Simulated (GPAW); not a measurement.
# SnS (Fm-3m) in GPAW: single point with LDA

Aim: the single point of SnS with LDA.

Program: GPAW 26.7.0. These are calculated values, not measurements. Logs are shortened: lines on timing, memory, paths and dates and some standing lists are left out, and cuts for length are marked. The log counts tension as positive stress, the text compression.

**1. Starting point**

It takes space group Fm-3m (No. 225, cubic). Conventional cell: a = 5.800 Å, b = 5.800 Å, c = 5.800 Å, α = 90.00°, β = 90.00°, γ = 90.00°. Sn (site symmetry m-3m) is surrounded by 6 S at 2.90 Å. S (site symmetry m-3m) has 6 Sn at 2.90 Å as nearest neighbours.

Measurements of this composition are mostly on another form, of space group No. 62.

**2. Single point, LDA**

Input file run.py:

```python
from ase import Atoms
from ase.dft.bandgap import bandgap
from ase.io import write
from ase.units import GPa
from gpaw import GPAW, PW

atoms = Atoms(['Sn', 'S'],
              cell=[[0.0, 2.9, 2.9],
                    [2.9, 0.0, 2.9],
                    [2.9, 2.9, 0.0]],
              scaled_positions=[[0.5, 0.5, 0.5],
                                [0.0, 0.0, 0.0]],
              pbc=True)

calc = GPAW(mode=PW(400),
            xc='LDA',
            kpts={'size': (7, 7, 7), 'gamma': True},
            occupations={'name': 'fermi-dirac', 'width': 0.05},
            nbands=19,
            maxiter=120,
            txt='gpaw.txt')
atoms.calc = calc
energy = atoms.get_potential_energy()
forces = atoms.get_forces()
stress = atoms.get_stress()
calc.write('gs.gpw')
write('result.traj', atoms)
print(f'Energy: {energy:.6f} eV')
print('Forces (eV/A):')
print(forces.round(4))
print('Stress (GPa):', (stress / GPa).round(3))
print('Fermi level:', round(calc.get_fermi_level(), 4), 'eV')
print(f'Gap: {bandgap(calc)[0]:.4f} eV, direct: {bandgap(calc, direct=True)[0]:.4f} eV')
```

Potentials or basis: the program's PAW data sets (release 1.2.1) made for this functional, pw.

Run with:

```sh
$ OMP_NUM_THREADS=1 python run.py
```

gpaw.txt:

```text
__  _  _
 | _ |_)|_||  |
 |__||  | ||/\| - 26.7.0

Input parameters:
  mode=PW(ecut=400.0),
  kpts=MonkhorstPack(size=(7, 7, 7), gamma=True),
  maxiter=120,
  nbands=19,
  occupations=Occupations(name='fermi-dirac', width=0.05),
  xc=XC(name='LDA')

Diagonalizing LCAO Hamiltonian
Converting LCAO to pw mode

                Sn

       S

Atoms  # Å, Bohr magnetons
|   | symbol |        x |        y |        z |    initial magnetic moments |
|---|--------|----------|----------|----------|-----------------------------|
| 0 |     Sn | 2.900000 | 2.900000 | 2.900000 | ( 0.0000,  0.0000,  0.0000) |
| 1 |      S | 0.000000 | 0.000000 | 0.000000 | ( 0.0000,  0.0000,  0.0000) |

Unit cell  # Å
| periodic |        x |        y |        z |  lengths |    angles |
|----------|----------|----------|----------|----------|-----------|
|      yes | 0.000000 | 2.900000 | 2.900000 | 4.101219 | 60.000000 |
|      yes | 2.900000 | 0.000000 | 2.900000 | 4.101219 | 60.000000 |
|      yes | 2.900000 | 2.900000 | 0.000000 | 4.101219 | 60.000000 |

Number of symmetries: 48
Symmetry operations  # r_c * U_cc + t_c -> r_c
|    | kind |            matrix            |
|----|------|------------------------------|
|  0 |  σ   |  1, 0, 0,  1, 0,-1,  1,-1, 0 |
|  1 |  C2  |  1, 0, 0,  1,-1, 0,  1, 0,-1 |
|  2 |  E   |  1, 0, 0,  0, 1, 0,  0, 0, 1 |
|  3 |  σ   |  1, 0, 0,  0, 0, 1,  0, 1, 0 |
|  4 |  C4  |  1, 0,-1,  1, 0, 0,  1,-1, 0 |
|  5 |  S6  |  1, 0,-1,  1,-1, 0,  1, 0, 0 |
|  6 |  σ   |  1, 0,-1,  0, 1,-1,  0, 0,-1 |
|  7 |  C3  |  1, 0,-1,  0, 0,-1,  0, 1,-1 |
|  8 |  S6  |  1,-1, 0,  1, 0, 0,  1, 0,-1 |
|  9 |  C4  |  1,-1, 0,  1, 0,-1,  1, 0, 0 |
| 10 |  C3  |  1,-1, 0,  0,-1, 1,  0,-1, 0 |
| 11 |  σ   |  1,-1, 0,  0,-1, 0,  0,-1, 1 |
| 12 |  σ   |  0, 1, 0,  1, 0, 0,  0, 0, 1 |
| 13 |  C4  |  0, 1, 0,  0, 1,-1, -1, 1, 0 |
| 14 |  C3  |  0, 1, 0,  0, 0, 1,  1, 0, 0 |
| 15 |  S6  |  0, 1, 0, -1, 1, 0,  0, 1,-1 |
| 16 |  C2  |  0, 1,-1,  1, 0,-1,  0, 0,-1 |
| 17 |  σ   |  0, 1,-1,  0, 1, 0, -1, 1, 0 |
| 18 |  S4  |  0, 1,-1,  0, 0,-1,  1, 0,-1 |
| 19 |  C4  |  0, 1,-1, -1, 1, 0,  0, 1, 0 |
| 20 |  C3  |  0, 0, 1,  1, 0, 0,  0, 1, 0 |
| 21 |  σ   |  0, 0, 1,  0, 1, 0,  1, 0, 0 |
| 22 |  S6  |  0, 0, 1,  0,-1, 1, -1, 0, 1 |
| 23 |  C4  |  0, 0, 1, -1, 0, 1,  0,-1, 1 |
| 24 |  S4  |  0, 0,-1,  1, 0,-1,  0, 1,-1 |
| 25 |  C3  |  0, 0,-1,  0, 1,-1,  1, 0,-1 |
| 26 |  C2  |  0, 0,-1,  0,-1, 0, -1, 0, 0 |
| 27 |  S6  |  0, 0,-1, -1, 0, 0,  0,-1, 0 |
| 28 |  S4  |  0,-1, 1,  1,-1, 0,  0,-1, 0 |
| 29 |  C4  |  0,-1, 1,  0, 0, 1, -1, 0, 1 |
| 30 |  C2  |  0,-1, 1,  0,-1, 0,  1,-1, 0 |
| 31 |  σ   |  0,-1, 1, -1, 0, 1,  0, 0, 1 |
| 32 |  C3  |  0,-1, 0,  1,-1, 0,  0,-1, 1 |
| 33 |  S6  |  0,-1, 0,  0, 0,-1, -1, 0, 0 |
| 34 |  S4  |  0,-1, 0,  0,-1, 1,  1,-1, 0 |
| 35 |  C2  |  0,-1, 0, -1, 0, 0,  0, 0,-1 |
| 36 |  C2  | -1, 1, 0,  0, 1, 0,  0, 1,-1 |
| 37 |  S6  | -1, 1, 0,  0, 1,-1,  0, 1, 0 |
| 38 |  S4  | -1, 1, 0, -1, 0, 1, -1, 0, 0 |
| 39 |  C3  | -1, 1, 0, -1, 0, 0, -1, 0, 1 |
| 40 |  S6  | -1, 0, 1,  0, 0, 1,  0,-1, 1 |
| 41 |  C2  | -1, 0, 1,  0,-1, 1,  0, 0, 1 |
| 42 |  C3  | -1, 0, 1, -1, 1, 0, -1, 0, 0 |
| 43 |  S4  | -1, 0, 1, -1, 0, 0, -1, 1, 0 |
| 44 |  C2  | -1, 0, 0,  0, 0,-1,  0,-1, 0 |
| 45 |  i   | -1, 0, 0,  0,-1, 0,  0, 0,-1 |
| 46 |  σ   | -1, 0, 0, -1, 1, 0, -1, 0, 1 |
| 47 |  C2  | -1, 0, 0, -1, 0, 1, -1, 1, 0 |

BZ-sampling:
  Number of BZ points: 343
  Number of IBZ points: 20

  Monkhorst-Pack size: [7, 7, 7]
  Monkhorst-Pack shift: [0, 0, 0]

K-points  # in reciprocal-cell coordinates
|     |                                coordinates |     weight |
|-----|--------------------------------------------|------------|
|   0 | (  0.00000000,   0.00000000,   0.00000000) | 0.00291545 |
|   1 | (  0.14285714,   0.14285714,   0.00000000) | 0.01749271 |
|   2 | (  0.14285714,   0.14285714,   0.14285714) | 0.02332362 |
|   3 | (  0.28571429,   0.14285714,   0.14285714) | 0.03498542 |
|   4 | (  0.28571429,   0.28571429,   0.00000000) | 0.01749271 |
|   5 | (  0.28571429,   0.28571429,   0.14285714) | 0.06997085 |
|   6 | (  0.28571429,   0.28571429,   0.28571429) | 0.02332362 |
|   7 | (  0.42857143,  -0.28571429,  -0.28571429) | 0.03498542 |
|   8 | (  0.42857143,   0.28571429,  -0.42857143) | 0.13994169 |
|   9 | (  0.42857143,   0.28571429,  -0.28571429) | 0.06997085 |
| ... |                                            |            |
|  19 | (  0.42857143,   0.42857143,   0.42857143) | 0.02332362 |

Plane wave coefficients: 905
Cutoff: 400.0 eV

Spin-components: 1 (collinear spins)
Bands:           19
Projectors:      11
Spin-degeneracy: 2
Datatype:        complex128

Parallelization:
  kpt:    1
  domain: 1
  band:   1

Density:
  Valence electrons: 20.0
  Components: 1
  Grid points: [20 20 20]
  Charge: 0.0  # |e|

Potential:
  Grid points: [20 20 20]

species:
  Sn:
    name:    Tin
    Z:       50.0
    valence: 14
    core:    36
    charge:  0.0  # [|e|]
    compensation charges:
      type: gauss
      rc: 0.38  # [Å]
      lmax: 2
    cutoffs:
      filter: 2.23  # [Å]
      core: 2.35  # [Å]
    projectors
    | kind |    occ | energy [eV] | rcut [Å] |
    |------|--------|-------------|----------|
    |   5s |  2.000 |     -10.799 |    1.201 |
    |   5p |  2.000 |      -3.869 |    1.270 |
    |   4d | 10.000 |     -25.910 |    1.185 |
    |    s |        |      16.413 |    1.201 |
    |    p |        |      23.342 |    1.270 |
    |    d |        |       1.302 |    1.185 |

    Using partial waves for Sn as LCAO basis

  S:
    name:    Sulfur
    Z:       16.0
    valence: 6
    core:    10
    charge:  0.0  # [|e|]
    compensation charges:
      type: gauss
      rc: 0.24  # [Å]
      lmax: 2
    cutoffs:
      filter: 1.77  # [Å]
      core: 1.66  # [Å]
    projectors
    | kind |    occ | energy [eV] | rcut [Å] |
    |------|--------|-------------|----------|
    |   3s |  2.000 |     -17.278 |    0.974 |
    |   3p |  4.000 |      -7.106 |    0.979 |
    |    s |        |       9.933 |    0.974 |
    |    p |        |      20.105 |    0.979 |
    |    d |        |       0.000 |    0.900 |

    Using partial waves for S as LCAO basis

Reference energy: -178690.170754  # eV

eigensolver:
  PPCG
  Converge bands: occupied
  niter=2

density mixing:
  MSR1-Mixer
  Pratt-step length: 0.05
  Maximum mixing coefficient: 0.75
  Old densities: 10
  SVD Regularization: 0.005
  Good broyden scale: 1.0
  Trust region scale: 1.0
  Backstep threshold: 4.0
  History deletion threshold: 6.0
  Fourier metric: weight=20.0, sigma=0.015

occupation numbers:
  Fermi-Dirac:
    width: 0.0500  # eV

poisson solver:
  ecut: 3200.0  # eV

xc functional:
  name: None

convergence criteria:
- Maximum [total energy] change in last 3 cyles: 0.0005 eV / valence electron
- Maximum integral of absolute [dens]ity change: 0.0001 electrons / valence electron
- Maximum integral of absolute [eigenst]ate change: 4e-08 eV^2 / valence electron
maximum number of iterations: 120

SCF iterations
|iter     | |      energy | eigst |  dens |
|---------|-|-------------|-------|-------|
|iter:   1| |  -10.394787 | -0.20 |       |
|iter:   2| |  -10.327740 | -2.32 | -1.25 |
|iter:   3| |  -10.116329 | -2.18 | -1.30 |
|iter:   4| |  -10.114069 | -4.32 | -1.91 |
|iter:   5| |  -10.113686c| -5.00 | -2.29 |
|iter:   6| |  -10.113686c| -6.43 | -3.36 |
|iter:   7| |  -10.113686c| -7.50c| -3.85 |
|iter:   8| |  -10.113686c| -7.92c| -4.84c|

Converged in 8 steps
Energy contributions relative to reference atoms: (reference = -178690.170754)

Energy contributions:
  Kinetic:           9.614618
  Coulomb:         -10.418084
  Zero:              0.116427
  External:          0.000000
  Xc:               -9.426636
  Entropy:          -0.000022
  Spinorbit:         0.000000
  ----------------------------
  Free energy:     -10.113697
  Extrapolated:    -10.113686

dipole moment: (-18.603541, -18.603541, -18.603541)  # |e|*Ang

Fermi level: 6.287
Eigenvalues  # (at kpt = [0.000, 0.000, 0.000])
| band index |      eig [eV] | occ [0-2] |
|------------|---------------|-----------|
|          0 |       -15.422 |     2.000 |
|        ... |               |           |
|          2 |       -15.422 |     2.000 |
|          3 |       -15.421 |     2.000 |
|          4 |       -15.421 |     2.000 |
|          5 |        -7.908 |     2.000 |
|          6 |         1.123 |     2.000 |
|          7 |         3.495 |     2.000 |
[... 9 lines left out ...]
|         17 |        14.200 |     0.000 |
|         18 |        14.630 |     0.000 |

Gap: 0.885 eV
Transition (v -> c):
  (s=0, k=12, n=9, [0.43, 0.29, 0.29]) -> (s=0, k=12, n=10, [0.43, 0.29, 0.29])
No difference between direct/indirect transitions

Forces  # eV/Ang
|       x |        y |       z |
|---------|----------|---------|
| 0.00000 |  0.00000 | 0.00000 |  # Sn   0
| 0.00000 | -0.00000 | 0.00000 |  # S    1

Stress tensor  # eV/Ang^3
|         x |         y |         z |
|-----------|-----------|-----------|
|  0.036691 |  0.000000 | -0.000000 |
|  0.000000 |  0.036691 | -0.000000 |
| -0.000000 | -0.000000 |  0.036691 |

# Writing to gs.gpw (mode='')
```

Run time: 4.6 s. Hardware: 1 thread of Arm Neoverse V2, shared host; peak memory 0.13 GiB.

These settings aren't checked as converged: the numbers below hold their error.

What came out:

- Free energy: -10.1137 eV
- Pressure: -5.9 GPa

Caveat: the cutoff is short for stress and forces, so pressures can be off by a GPa or more; this odd mesh misses L, where the gap lies, so gap, dielectric constants and Born charges aren't listed.
